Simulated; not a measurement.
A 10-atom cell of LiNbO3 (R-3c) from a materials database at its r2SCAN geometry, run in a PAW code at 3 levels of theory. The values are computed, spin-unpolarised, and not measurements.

The r2SCAN input:
```yaml
crystal:
  lattice:
    - [2.592231268, 1.4966254204, 4.5630037653]
    - [-2.592231268, 1.4966254204, 4.5630037653]
    - [0.0, -2.9932508408, 4.5630037653]
  atoms:
    - { symbol: Li, position: [0.25, 0.25, 0.25] }
    - { symbol: Li, position: [0.75, 0.75, 0.75] }
    - { symbol: Nb, position: [0.5, 0.5, 0.5] }
    - { symbol: Nb, position: [0.0, 0.0, 0.0] }
    - { symbol: O, position: [0.1284580543, 0.3715419457, 0.75] }
    - { symbol: O, position: [0.3715419457, 0.75, 0.1284580543] }
    - { symbol: O, position: [0.8715419457, 0.6284580543, 0.25] }
    - { symbol: O, position: [0.25, 0.8715419457, 0.6284580543] }
    - { symbol: O, position: [0.6284580543, 0.25, 0.8715419457] }
    - { symbol: O, position: [0.75, 0.1284580543, 0.3715419457] }
kpoints:
  mp_grid: { grid: [6, 6, 6] }
  band_path:
    path:
      - [0.0, 0.0, 0.0]
      - [0.5, 0.5, 0.5]
      - [0.7616144826, 0.2383855174, 0.5]
      - [0.5, -0.2383855174, 0.2383855174]
      - [0.5, 0.0, 0.0]
      - [0.3691927587, -0.3691927587, 0.0]
      - [0.6308072413, 0.0, 0.3691927587]
      - [0.5, 0.0, 0.5]
      - [0.0, 0.151042, -0.151042]
      - [0.0, 0.5, 0.5]
    npoints: 1
hamiltonian:
  xc: r2scan
scf:
  occupations: { method: fixed }
  n_extra_bands: 6
output:
  forces: true
  stress: true
  eigenvalues: true
```

Main results, then, where recorded, the levels near the gap in eV from the Fermi energy (columns number the bands from 0), one row a point of the path (Γ, T, H₂, H₀, L, S₀, S₂, F, Γ–S₀ (0.41), F):
```
Crystal: 10 atoms, lattice volume = 106.216 Å³
Symmetry: 12 space group operations
Space group: R-3c (ITA 167)
```
```
Basis set: ecut = 500 eV, 2699 PW (Γ)
Bands: 40, of which v1, the nominal top of the filled ones, is band 34 counted from 1 (33 counted from 0)
k-points: 32 of 216
Free energy (F): -12961.069110 eV
Fermi energy:    7.065302 eV
--- Forces (eV/Å), atoms counted from 1 ---
  atom   1  Li      0.00000      0.00000      0.00000
  atom   2  Li      0.00000      0.00000      0.00000
  atom   3  Nb      0.00000      0.00000      0.00000
  atom   4  Nb      0.00000      0.00000      0.00000
  atom   5  O       0.00023      0.00000      0.00000
  atom   6  O     -0.00011    -0.00020      0.00000
  atom   7  O     -0.00023      0.00000      0.00000
  atom   8  O       0.00011    -0.00020      0.00000
  atom   9  O       0.00011      0.00020      0.00000
  atom  10  O     -0.00011      0.00020      0.00000
--- Stress (GPa, compression-positive) ---
        0.014433       0.000000       0.000000
        0.000000       0.014433       0.000000
        0.000000       0.000000       0.006712
  P = ⅓ Tr σ = 0.0119 GPa (0.119 kbar)
```
```tsv
band_29	band_30	band_31	band_32	band_33	band_34	band_35	band_36
-0.277	-0.277	-0.215	-0.215	-0.064	3.026	3.026	3.182
-0.615	-0.312	-0.312	-0.312	-0.312	4.646	4.646	4.920
-1.069	-0.807	-0.807	-0.354	-0.354	3.924	3.924	4.635
-1.069	-0.807	-0.807	-0.354	-0.354	3.924	3.924	4.635
-0.514	-0.289	-0.289	-0.232	-0.232	4.601	4.601	4.645
-1.016	-0.957	-0.577	-0.425	-0.184	3.540	4.152	4.604
-1.016	-0.957	-0.577	-0.425	-0.184	3.540	4.152	4.604
-1.099	-0.978	-0.443	-0.317	-0.273	2.976	4.045	4.418
-0.571	-0.404	-0.389	-0.244	0.001	3.504	3.546	3.870
-1.099	-0.978	-0.443	-0.317	-0.273	2.976	4.045	4.418
```

r2SCAN gives an indirect gap of 2.97 eV, from Γ–S₀ (0.41 of the way from Γ) to F; the least direct gap is 3.09 eV at Γ.

Problem. In the first input these blocks are replaced (the band path and keys that only write files left aside):
```yaml
kpoints:
  mp_grid: { grid: [4, 4, 4] }
hamiltonian:
  xc: hse06
```
What comes out?

Solution.
```
Basis set: ecut = 420 eV, 2097 PW (Γ)
Bands: 40, of which v1, the nominal top of the filled ones, is band 34 counted from 1 (33 counted from 0)
k-points: 13 of 64
Exchange kernel: α = 0.2500, screened, ω = 0.2079 Å⁻¹, Wigner–Seitz truncation, v(0) = 1045.4166 eV·Å³, q-mesh 4×4×4
hybrid outer 1: dexx = +4.470e-2 eV, tail = 5.91e-5 eV
hybrid outer 2: dexx = +9.001e-7 eV, tail = 2.53e-8 eV, Δε = 1.31e-3 eV, ΔF = 1.19e-2 eV/Å
Free energy (F): -12932.268513 eV
Fermi energy:    6.302719 eV
--- Forces (eV/Å), atoms counted from 1 ---
  atom   1  Li      0.00000      0.00000      0.00000
  atom   2  Li      0.00000      0.00000      0.00000
  atom   3  Nb      0.00000      0.00000      0.00000
  atom   4  Nb      0.00000      0.00000      0.00000
  atom   5  O       0.17638      0.00000      0.00000
  atom   6  O     -0.08819    -0.15275      0.00000
  atom   7  O     -0.17638      0.00000      0.00000
  atom   8  O       0.08819    -0.15275      0.00000
  atom   9  O       0.08819      0.15275      0.00000
  atom  10  O     -0.08819      0.15275      0.00000
--- Stress (GPa, compression-positive) ---
       -3.216288       0.000000       0.000000
        0.000000      -3.216288       0.000000
        0.000000       0.000000      -2.775811
  P = ⅓ Tr σ = -3.0695 GPa (-30.695 kbar)
```
```tsv
band_29	band_30	band_31	band_32	band_33	band_34	band_35	band_36
-0.237	-0.237	-0.156	-0.156	0.000	4.050	4.050	4.191
-0.630	-0.276	-0.276	-0.276	-0.276	5.784	5.784	6.104
-1.071	-0.824	-0.824	-0.330	-0.330	4.994	4.994	5.780
-1.071	-0.824	-0.824	-0.330	-0.330	4.994	4.994	5.780
-0.510	-0.249	-0.249	-0.196	-0.196	5.738	5.738	5.801
-1.057	-0.972	-0.560	-0.385	-0.155	4.587	5.237	5.743
-1.057	-0.972	-0.560	-0.385	-0.155	4.587	5.237	5.743
-1.138	-1.035	-0.411	-0.276	-0.255	3.992	5.126	5.541
-0.537	-0.371	-0.366	-0.204	0.055	4.544	4.598	4.939
-1.138	-1.035	-0.411	-0.276	-0.255	3.992	5.126	5.541
```
With HSE06 the valence top lies at Γ–S₀ (0.41 of the way from Γ) and the conduction bottom at F, 3.94 eV higher; the smallest vertical gap, at Γ, is 4.05 eV. With the atoms held, the mean pressure is -3.1 GPa (compression positive). The stress of a hybrid is loosely converged here.

PBE0. Against the first input these blocks differ (the band path and keys that only write files left aside):
```yaml
kpoints:
  mp_grid: { grid: [4, 4, 4] }
hamiltonian:
  xc: pbe0
```

```
Basis set: ecut = 420 eV, 2097 PW (Γ)
Bands: 40, of which v1, the nominal top of the filled ones, is band 34 counted from 1 (33 counted from 0)
k-points: 13 of 64
hybrid outer 1: dexx = +6.195e-2 eV, tail = 7.82e-5 eV
hybrid outer 2: dexx = +1.456e-6 eV, tail = 2.14e-8 eV, Δε = 1.86e-3 eV, ΔF = 1.08e-2 eV/Å
Free energy (F): -12932.193472 eV
Fermi energy:    5.926433 eV
--- Forces (eV/Å), atoms counted from 1 ---
  atom   1  Li      0.00000      0.00000      0.00000
  atom   2  Li      0.00000      0.00000      0.00000
  atom   3  Nb      0.00000      0.00000      0.00000
  atom   4  Nb      0.00000      0.00000      0.00000
  atom   5  O       0.17473      0.00000      0.00000
  atom   6  O     -0.08736    -0.15132      0.00000
  atom   7  O     -0.17473      0.00000      0.00000
  atom   8  O       0.08736    -0.15132      0.00000
  atom   9  O       0.08736      0.15132      0.00000
  atom  10  O     -0.08736      0.15132      0.00000
--- Stress (GPa, compression-positive) ---
       -3.235489       0.000000       0.000000
        0.000000      -3.235489       0.000000
        0.000000       0.000000      -2.839954
  P = ⅓ Tr σ = -3.1036 GPa (-31.036 kbar)
```
```tsv
band_29	band_30	band_31	band_32	band_33	band_34	band_35	band_36
-0.262	-0.262	-0.160	-0.160	0.000	4.782	4.782	4.922
-0.651	-0.292	-0.292	-0.292	-0.292	6.536	6.536	6.867
-1.091	-0.837	-0.837	-0.351	-0.351	5.742	5.742	6.537
-1.091	-0.837	-0.837	-0.351	-0.351	5.742	5.742	6.537
-0.528	-0.265	-0.265	-0.212	-0.212	6.492	6.492	6.559
-1.073	-0.989	-0.581	-0.394	-0.177	5.328	5.989	6.499
-1.073	-0.989	-0.581	-0.394	-0.177	5.328	5.989	6.499
-1.156	-1.050	-0.418	-0.282	-0.279	4.722	5.875	6.293
-0.548	-0.389	-0.379	-0.224	0.040	5.282	5.338	5.685
-1.156	-1.050	-0.418	-0.282	-0.279	4.722	5.875	6.293
```

With PBE0 the valence top lies at Γ–S₀ (0.41 of the way from Γ) and the conduction bottom at F, 4.68 eV higher; the smallest vertical gap, at Γ, is 4.78 eV. The mean pressure at these positions is -3.1 GPa, compression counted positive. The stress of a hybrid is loosely converged here.

The hybrids run on coarser meshes, which limits their stresses and small splittings of levels.

Totals of different functionals can't be compared.

Spin-orbit coupling is left out.

The meshes of the hybrids are coarse, so their gaps aren't converged to the digits shown.

Wall times with 10 atoms in the input: PBE band structure, 3.9 s; r2SCAN single point, 5.5 s; PBE relaxation, 17 s; r2SCAN relaxation, 21 s; PBE0 single point, 84 s; HSE06 single point, 89 s. They ran on 4 threads of Arm Neoverse V2. Launch command: `dft run input.yaml --threads 4 --pin off --max-ram 6451MiB --backend cpu --events-out ev --progress --plain --runs-dir out`. The times give a sense of scale, and aren't a controlled comparison. The hosts were shared, so the times are rough. The program was a development build.
